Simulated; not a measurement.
# Mo: energies, forces and stress near the listed structure

A set of self-consistent runs on Mo under further strains and shifts, swapped elements, distortions that keep the symmetry, other functionals, to map its energy surface near the listed cell.

Computed with an electronic-structure code (DFT PBEsol, scalar-relativistic, plane waves, PAW, unless a step's input says otherwise).

1 further run of the same task is left out (set aside as unsound or not needed).

### Step 1. The system as given

The structure is cubic, space group Fm-3m (No. 225). The conventional cell has a = 4.030 Å, b = 4.030 Å, c = 4.030 Å, α = 90.00°, β = 90.00°, γ = 90.00°. Around Mo (site symmetry m-3m) lie 12 Mo at 2.85 Å.

Structure file:

```
CELL_PARAMETERS angstrom
0.00000 2.01500 2.01500
2.01500 0.00000 2.01500
2.01500 2.01500 0.00000
ATOMIC_POSITIONS crystal
Mo 0.00000 0.00000 0.00000
```

The structure comes from the Crystallography Open Database.

### Step 2. Functional and cell changed: LDA

What differs from the listed cell: strain xx, yy, zz, yz, xz, xy = +1.4, +1.4, +1.4, +0.0, +0.0, +0.0 %.

The input, input.yaml:

```yaml
crystal:
  lattice:
    - [0.0, 2.0426055, 2.0426055]
    - [2.0426055, 0.0, 2.0426055]
    - [2.0426055, 2.0426055, 0.0]
  atoms:
    - { symbol: Mo, position: [0.0, 0.0, 0.0] }
basis:
  ecutwfc: 420
kpoints:
  mp_grid: { grid: [18, 18, 18] }
hamiltonian:
  xc: lda
scf:
  occupations: { method: gaussian, width: 0.1 }
output:
  forces: true
  stress: true
  eigenvalues: true
  write_density: true
  write_potential: true
  elf: true
  volumetric_format: npy
```

Run with:

```bash
dft run input.yaml --threads 1 --pin off --max-ram 1331MiB --backend cpu --events-out ev --progress --plain --runs-dir out
```

What it wrote (excerpt; [...] marks lines left out):

```text
Warning: RAYON_NUM_THREADS=1 ignored (pool sized by the plan → 1); use --threads N
[...]
Pseudopotentials: kind: paw
Pseudopotential: Mo, paw, valence charge 14, recommended cutoff 420 eV (normal), Mo.paw
Functional definition: SPW92
[...]
Crystal: 1 atoms, lattice volume = 17.044 Å³
Basis set: ecut = 420 eV, 331 PW (Γ)
Bands: 11, of which v1, the nominal top of the filled ones, is band 7 counted from 1 (6 counted from 0)
Symmetry: 48 space group operations
Space group: Fm-3m (ITA 225), of the structure as read, at distance tolerance 2.6e-5 Å
k-points: 195 of 5832
[...]
SCF iter   1: F=—  HF=-4842.283732 eV  |F-HF|=—  |Δ(HF+E_count)|=         —  Δρ=6.34e-3  dr2=3.27e-3  ethr=1.77e-3  ⟨swp⟩=5.0  Hψ=12612  notcnv=0
[...]
SCF iter   6: F=-4842.283310 eV  HF=-4842.283310 eV  |F-HF|=3.20e-10  |Δ(HF+E_count)|=  5.10e-10  Δρ=2.39e-6  dr2=3.82e-10  ethr=2.23e-11  ⟨swp⟩=4.4  Hψ=10290  notcnv=0
[...]
SCF converged after 6 iterations
Free energy (F): -4842.283310 eV
[...]
E sigma→0 (E₀):  -4842.279922 eV
Entropy (-TS):   -0.006777 eV (-6.777 meV/atom)
Fermi energy:    18.369244 eV
[...]
--- Forces (eV/Å), atoms counted from 1 ---
  atom   1  Mo    -0.00000000    -0.00000000    -0.00000000
[...]
--- Stress (GPa, compression-positive) ---
      -23.953237      -0.000000      -0.000000
        0.000000     -23.953237      -0.000000
        0.000000       0.000000     -23.953237
  P = ⅓ Tr σ = -23.9532 GPa (-239.532 kbar)
--- Band table (eV; the first three rows and the last of 195) ---
  k-point 0: bands = ["-42.2218", "-15.7247", "-15.7247", "-15.7247", "11.8329", "17.7495", "17.7495", "17.7495", "20.1693", "20.1693", "31.4056"]
[...]
```

It took 4.2 s on 1 thread of an x86-64 CPU, shared host; peak memory 0.33 GiB.

Axes a, b and c in the maps are those of this run's conventional cell (a, b, c = 4.085, 4.085, 4.085 Å).

Density in a lattice plane of the grid's cell (edges 4.09 and 4.09 Å, at 0.000 of the third edge), which holds Mo.

Values in e/Å³, 12 rows by 12 columns:
```
6.22 5.12 2.04 0.49 0.23 0.19 0.18 0.19 0.23 0.49 2.04 5.12
2.80 2.04 0.83 0.35 0.25 0.23 0.23 0.23 0.25 0.35 0.83 2.04
0.59 0.49 0.35 0.30 0.35 0.49 0.59 0.49 0.35 0.30 0.35 0.49
0.23 0.23 0.25 0.35 0.83 2.04 2.80 2.04 0.83 0.35 0.25 0.23
0.18 0.19 0.23 0.49 2.04 5.12 6.22 5.12 2.04 0.49 0.23 0.19
0.17 0.18 0.23 0.59 2.80 6.22 6.37 6.22 2.80 0.59 0.23 0.18
0.18 0.19 0.23 0.49 2.04 5.12 6.22 5.12 2.04 0.49 0.23 0.19
0.23 0.23 0.25 0.35 0.83 2.04 2.80 2.04 0.83 0.35 0.25 0.23
0.59 0.49 0.35 0.30 0.35 0.49 0.59 0.49 0.35 0.30 0.35 0.49
2.80 2.04 0.83 0.35 0.25 0.23 0.23 0.23 0.25 0.35 0.83 2.04
6.22 5.12 2.04 0.49 0.23 0.19 0.18 0.19 0.23 0.49 2.04 5.12
6.37 6.22 2.80 0.59 0.23 0.18 0.17 0.18 0.23 0.59 2.80 6.22
```
Columns run along the first of these edges and rows up along the second, over one cell in 12 and 12 even steps from the bottom left corner. Atoms in the plane (fractional): Mo at (0.00, 0.00), Mo at (0.50, 0.50).

ELF in the same plane.

Ten even steps from '0' (0.17) to '9' (0.73):
```
569973001233333210037996
999962001233333210026999
988631112221112221113689
544211122100000122111244
000011211000000011211000
000122111244544211122100
112221113688998631112221
333210026999999962001233
333210037996569973001233
333200048984148984000233
333210037996569973001233
333210026999999962001233
112221113689988631112221
000122111244544211122100
000011211000000011211000
544211122100000122111244
998631112221112221113688
999962001233333210026999
569973001233333210037996
148984000233333200048984
```
Columns run along the first of these edges and rows up along the second, over one cell in 24 and 20 even steps from the bottom left corner. Atoms in the plane (fractional): Mo at (0.00, 0.00), Mo at (0.50, 0.50).

Both are smooth fields of the valence electrons: close to the nuclei they are not physical.

The highest ELF values outside the cores: 0.47 between the atoms, 1.7 Å from Mo.

### Step 3. A change within a subgroup

What differs from the listed cell: strain xx, yy, zz, yz, xz, xy = +5.4, -0.6, -0.6, +0.0, +0.0, +0.0 %.

The input, input.yaml:

```yaml
crystal:
  lattice:
    - [0.0, 2.00280925, 2.00280925]
    - [2.12370925, 0.0, 2.00280925]
    - [2.12370925, 2.00280925, 0.0]
  atoms:
    - { symbol: Mo, position: [0.0, 0.0, 0.0] }
basis:
  ecutwfc: 420
kpoints:
  mp_grid: { grid: [16, 16, 16] }
hamiltonian:
  xc: pbesol
scf:
  occupations: { method: gaussian, width: 0.1 }
output:
  forces: true
  stress: true
  eigenvalues: true
  write_density: true
  write_potential: true
  elf: true
  volumetric_format: npy
```

Run with:

```bash
dft run input.yaml --threads 1 --pin off --max-ram 1331MiB --backend cpu --events-out ev --progress --plain --runs-dir out
```

What it wrote (excerpt; [...] marks lines left out):

```text
Warning: RAYON_NUM_THREADS=1 ignored (pool sized by the plan → 1); use --threads N
[...]
[... 2 set-up lines as earlier in the session ...]
Functional definition: PBEsol
[...]
Crystal: 1 atoms, lattice volume = 17.037 Å³
Basis set: ecut = 420 eV, 331 PW (Γ), exchange–correlation on 40×40×40 points (8 copies of the dense FFT grid, shifted against one another)
Bands: 11, of which v1, the nominal top of the filled ones, is band 7 counted from 1 (6 counted from 0)
Symmetry: 16 space group operations
Space group: I4/mmm (ITA 139), of the structure as read, at distance tolerance 2.6e-5 Å
k-points: 349 of 4096
[...]
SCF iter   1: F=—  HF=-4896.957629 eV  |F-HF|=—  |Δ(HF+E_count)|=         —  Δρ=3.93e-3  dr2=1.14e-3  ethr=1.77e-3  ⟨swp⟩=5.0  Hψ=22303  notcnv=0
[...]
SCF iter   6: F=-4896.957560 eV  HF=-4896.957560 eV  |F-HF|=1.18e-11  |Δ(HF+E_count)|=   1.59e-9  Δρ=1.70e-6  dr2=1.81e-10  ethr=3.97e-11  ⟨swp⟩=5.2  Hψ=18051  notcnv=0
[...]
SCF converged after 6 iterations
Free energy (F): -4896.957560 eV
[...]
E sigma→0 (E₀):  -4896.953911 eV
Entropy (-TS):   -0.007296 eV (-7.296 meV/atom)
Fermi energy:    18.606113 eV
[...]
--- Forces (eV/Å), atoms counted from 1 ---
  atom   1  Mo     0.00000000     0.00000000     0.00000000
[...]
--- Stress (GPa, compression-positive) ---
      -14.763876       0.000000       0.000000
        0.000000     -22.240581      -0.000000
        0.000000       0.000000     -22.240581
  P = ⅓ Tr σ = -19.7483 GPa (-197.483 kbar)
--- Band table (eV; the first three rows and the last of 349) ---
  k-point 0: bands = ["-42.1321", "-15.6358", "-15.5853", "-15.5853", "11.9692", "17.4780", "18.1544", "18.1544", "19.8550", "20.7857", "31.5510"]
[...]
```

Run time: 8.2 s. Hardware: 1 thread of an x86-64 CPU, shared host; peak memory 0.35 GiB.

Axes a, b and c in the maps are those of this run's conventional cell (a, b, c = 2.832, 2.832, 4.247 Å).

Density in a lattice plane of the grid's cell (edges 2.83 and 4.25 Å, at 0.000 of the third edge), which holds Mo.

Ten even steps from '0' (0.17 e/Å³) to '9' (6.54 e/Å³):
```
9986310000013689
8864200000002468
5432100000001234
1110000000000011
0000000000000000
0000000000000000
0000000000000000
0000000000000000
0000000000000000
0000000000000000
0000000000000000
0000000000000000
0000000000000000
0000000000000000
0000000000000000
1110000000000011
5432100000001234
8864200000002468
9986310000013689
9997410000014799
```
Columns run along the first of these edges and rows up along the second, over one cell in 16 and 20 even steps from the bottom left corner. Atoms in the plane (fractional): Mo at (0.00, 0.00).

ELF in the same plane.

Ten even steps from '0' (0.20) to '9' (0.73):
```
4699841121148996
9998621232126899
8875311333113578
4421112444211123
0000123555321000
0001234444432100
1223333333333322
3333333333333333
3332222222222233
3332222222222233
3332222222222233
3333333333333333
1223333333333322
0001234444432100
0000123555321000
4321112444211124
8875311333113578
9998621232126899
4699841121148996
0489851121158984
```
Columns run along the first of these edges and rows up along the second, over one cell in 16 and 20 even steps from the bottom left corner. Atoms in the plane (fractional): Mo at (0.00, 0.00).

Both are smooth fields of the valence electrons: close to the nuclei they are not physical.

Maxima of ELF outside the ion cores: 0.49 between the atoms, 1.7 Å from Mo.

### Step 4. A distortion that keeps the symmetry

The change: strain xx, yy, zz, yz, xz, xy = -2.8, -2.8, -2.8, +0.0, +0.0, +0.0 %.

The input, input.yaml:

```yaml
crystal:
  lattice:
    - [0.0, 1.9591039, 1.9591039]
    - [1.9591039, 0.0, 1.9591039]
    - [1.9591039, 1.9591039, 0.0]
  atoms:
    - { symbol: Mo, position: [0.0, 0.0, 0.0] }
basis:
  ecutwfc: 420
kpoints:
  mp_grid: { grid: [18, 18, 18] }
hamiltonian:
  xc: pbesol
scf:
  occupations: { method: gaussian, width: 0.1 }
output:
  forces: true
  stress: true
  eigenvalues: true
  populations: true
```

Run with:

```bash
dft run input.yaml --threads 1 --pin off --max-ram 1331MiB --backend cpu --events-out ev --progress --plain --runs-dir out
```

What it wrote (excerpt; [...] marks lines left out):

```text
Warning: RAYON_NUM_THREADS=1 ignored (pool sized by the plan → 1); use --threads N
[...]
[... 3 set-up lines as earlier in the session ...]
[...]
Crystal: 1 atoms, lattice volume = 15.038 Å³
Basis set: ecut = 420 eV, 283 PW (Γ), exchange–correlation on 40×40×40 points (8 copies of the dense FFT grid, shifted against one another)
Bands: 11, of which v1, the nominal top of the filled ones, is band 7 counted from 1 (6 counted from 0)
[... 1 set-up line as earlier in the session ...]
Space group: Fm-3m (ITA 225), of the structure as read, at distance tolerance 2.5e-5 Å
k-points: 195 of 5832
[...]
SCF iter   1: F=—  HF=-4897.025624 eV  |F-HF|=—  |Δ(HF+E_count)|=         —  Δρ=3.54e-3  dr2=6.76e-4  ethr=1.77e-3  ⟨swp⟩=5.0  Hψ=12658  notcnv=0
[...]
SCF iter   6: F=-4897.025662 eV  HF=-4897.025662 eV  |F-HF|=3.00e-11  |Δ(HF+E_count)|=   1.50e-9  Δρ=7.82e-7  dr2=4.84e-11  ethr=4.41e-11  ⟨swp⟩=2.0  Hψ=6760  notcnv=0
[...]
SCF converged after 6 iterations
Free energy (F): -4897.025662 eV
[...]
E sigma→0 (E₀):  -4897.022630 eV
Entropy (-TS):   -0.006065 eV (-6.065 meV/atom)
Fermi energy:    21.470026 eV
[...]
--- Forces (eV/Å), atoms counted from 1 ---
  atom   1  Mo    -0.00000000    -0.00000000     0.00000000
[...]
--- Stress (GPa, compression-positive) ---
        8.898929       0.000000      -0.000000
       -0.000000       8.898929      -0.000000
       -0.000000      -0.000000       8.898929
  P = ⅓ Tr σ = 8.8989 GPa (88.989 kbar)
--- Band table (eV; the first three rows and the last of 195) ---
  k-point 0: bands = ["-39.1107", "-12.3179", "-12.3179", "-12.3179", "14.5450", "20.6828", "20.6828", "20.6828", "23.6125", "23.6125", "34.5025"]
[...]
--- Löwdin populations: 1 site ---
  site symbol       q [e]
     0     Mo     13.9401
  spilling = 0.004277 (of n_electrons = 14.000000)
```

It took 4.2 s on 1 thread of an x86-64 CPU, shared host; peak memory 0.33 GiB.

Per atom:

```
atom  Löwdin electrons
 Mo1             13.94
```

### Step 5. Changed: ecutwfc 700 eV, mp_grid.shift [0.5, 0.5, 0.5]

Edit input.yaml of step 4 so:

```diff
@@ -8,5 +8,5 @@
 basis:
-  ecutwfc: 420
+  ecutwfc: "700 eV"
 kpoints:
-  mp_grid: { grid: [18, 18, 18] }
+  mp_grid: { grid: [18, 18, 18], shift: [0.5, 0.5, 0.5] }
 hamiltonian:
@@ -17,4 +17,3 @@
   forces: true
+  eigenvalues: true
   stress: true
-  eigenvalues: true
-  populations: true
```

Run with:

```bash
dft run input.yaml --threads 1 --pin off --max-ram 1331MiB --backend cpu --events-out ev --progress --plain --runs-dir out
```

What it wrote (excerpt; [...] marks lines left out):

```text
Warning: crystal.symmetry: narrowed to the stabiliser of the k-point mesh — unitary ops 48 → 12; excluded 36 operations that carry a point of the 18×18×18 mesh (shift [0.5, 0.5, 0.5]) off the mesh (the run samples exactly the mesh kpoints.mp_grid names, as under crystal.symmetry.detect: [...]
Warning: RAYON_NUM_THREADS=1 ignored (pool sized by the plan → 1); use --threads N
[...]
[... 3 set-up lines as earlier in the session ...]
[...]
Crystal: 1 atoms, lattice volume = 15.038 Å³
Basis set: ecut = 700 eV, 609 PW (Γ), exchange–correlation on 48×48×48 points (8 copies of the dense FFT grid, shifted against one another)
Bands: 11, of which v1, the nominal top of the filled ones, is band 7 counted from 1 (6 counted from 0)
Symmetry: 12 space group operations
k-points: 570 of 5832
[...]
SCF iter   1: F=—  HF=-4897.025768 eV  |F-HF|=—  |Δ(HF+E_count)|=         —  Δρ=3.58e-3  dr2=7.17e-4  ethr=1.77e-3  ⟨swp⟩=5.0  Hψ=38417  notcnv=0
[...]
SCF iter   6: F=-4897.025832 eV  HF=-4897.025832 eV  |F-HF|=8.19e-12  |Δ(HF+E_count)|=  5.33e-10  Δρ=4.72e-7  dr2=2.03e-11  ethr=2.94e-11  ⟨swp⟩=2.3  Hψ=19512  notcnv=0
[...]
SCF converged after 6 iterations
Free energy (F): -4897.025832 eV
[...]
E sigma→0 (E₀):  -4897.022817 eV
Entropy (-TS):   -0.006030 eV (-6.030 meV/atom)
Fermi energy:    21.481461 eV
[...]
--- Forces (eV/Å), atoms counted from 1 ---
  atom   1  Mo     0.00000000    -0.00000000     0.00000000
[...]
--- Stress (GPa, compression-positive) ---
        8.878853      -0.083496      -0.083496
       -0.083496       8.878853      -0.083496
       -0.083496      -0.083496       8.878853
  P = ⅓ Tr σ = 8.8789 GPa (88.789 kbar)
--- Band table (eV; the first three rows and the last of 570) ---
  k-point 0: bands = ["-39.1088", "-12.3317", "-12.3184", "-12.3184", "14.5789", "20.6583", "20.6997", "20.6997", "23.5991", "23.5991", "34.5683"]
[...]
```

It took 17 s on 1 thread of an x86-64 CPU, shared host; peak memory 0.49 GiB.

```
    run     ending  energy change  pressure (GPa)  gap (eV)  force (eV/Å)  cycles   time
 step 4  converged              0             8.9      0.00          0.00       6  4.2 s
variant  converged  -0.2 meV/atom             8.9      0.00          0.00       6   17 s
```

Changing the cutoff and k-point mesh hardly moves the energy: -0.2 meV/atom. Cost: 17 s against 4.2 s.

### Step 6. One element swapped, cell strained: Mo → Pd, first probe

What differs from the listed cell: Pd takes all sites of Mo, and lengths are scaled by 0.942 as a first guess of the size; strain xx, yy, zz, yz, xz, xy = +4.2, +4.2, +4.2, +0.0, +0.0, +0.0 %.

The input, input.yaml:

```yaml
crystal:
  lattice:
    - [0.0, 1.9772658539, 1.9772658539]
    - [1.9772658539, 0.0, 1.9772658539]
    - [1.9772658539, 1.9772658539, 0.0]
  atoms:
    - { symbol: Pd, position: [0.0, 0.0, 0.0] }
basis:
  ecutwfc: 420
kpoints:
  mp_grid: { grid: [8, 8, 8] }
hamiltonian:
  xc: pbesol
scf:
  occupations: { method: gaussian, width: 0.1 }
output:
  forces: true
  stress: true
  eigenvalues: true
```

Run with:

```bash
dft run input.yaml --threads 1 --pin off --max-ram 1331MiB --backend cpu --events-out ev --progress --plain --runs-dir out
```

What it wrote (excerpt; [...] marks lines left out):

```text
Warning: RAYON_NUM_THREADS=1 ignored (pool sized by the plan → 1); use --threads N
[...]
[... 1 set-up line as earlier in the session ...]
Pseudopotential: Pd, paw, valence charge 18, recommended cutoff 420 eV (normal), Pd.paw
[... 1 set-up line as earlier in the session ...]
[...]
Crystal: 1 atoms, lattice volume = 15.461 Å³
Basis set: ecut = 420 eV, 307 PW (Γ), exchange–correlation on 40×40×40 points (8 copies of the dense FFT grid, shifted against one another)
Bands: 13, of which v1, the nominal top of the filled ones, is band 9 counted from 1 (8 counted from 0)
[... 2 set-up lines as earlier in the session ...]
k-points: 29 of 512
[...]
SCF iter   1: F=—  HF=-6906.601225 eV  |F-HF|=—  |Δ(HF+E_count)|=         —  Δρ=7.49e-3  dr2=7.25e-3  ethr=1.77e-3  ⟨swp⟩=4.9  Hψ=2159  notcnv=0
[...]
SCF iter   6: F=-6906.599360 eV  HF=-6906.599360 eV  |F-HF|=2.00e-11  |Δ(HF+E_count)|=  4.03e-10  Δρ=5.93e-7  dr2=2.65e-11  ethr=1.26e-11  ⟨swp⟩=2.0  Hψ=1134  notcnv=0
[...]
SCF converged after 6 iterations
Free energy (F): -6906.599360 eV
[...]
E sigma→0 (E₀):  -6906.593228 eV
Entropy (-TS):   -0.012264 eV (-12.264 meV/atom)
Fermi energy:    18.529674 eV
[...]
--- Forces (eV/Å), atoms counted from 1 ---
  atom   1  Pd    -0.00000000     0.00000000     0.00000000
[...]
--- Stress (GPa, compression-positive) ---
       -9.722773       0.000000      -0.000000
       -0.000000      -9.722773       0.000000
        0.000000      -0.000000      -9.722773
  P = ⅓ Tr σ = -9.7228 GPa (-97.228 kbar)
--- Band table (eV; the first three rows and the last of 29) ---
  k-point 0: bands = ["-65.4498", "-31.0019", "-31.0019", "-31.0019", "11.5357", "15.8130", "15.8130", "15.8130", "17.3228", "17.3228", "35.3457", "39.7926", "39.7926"]
[...]
```

It took 1.2 s on 1 thread of an x86-64 CPU, shared host; peak memory 0.27 GiB.

(Continued in part 2 of 2.)
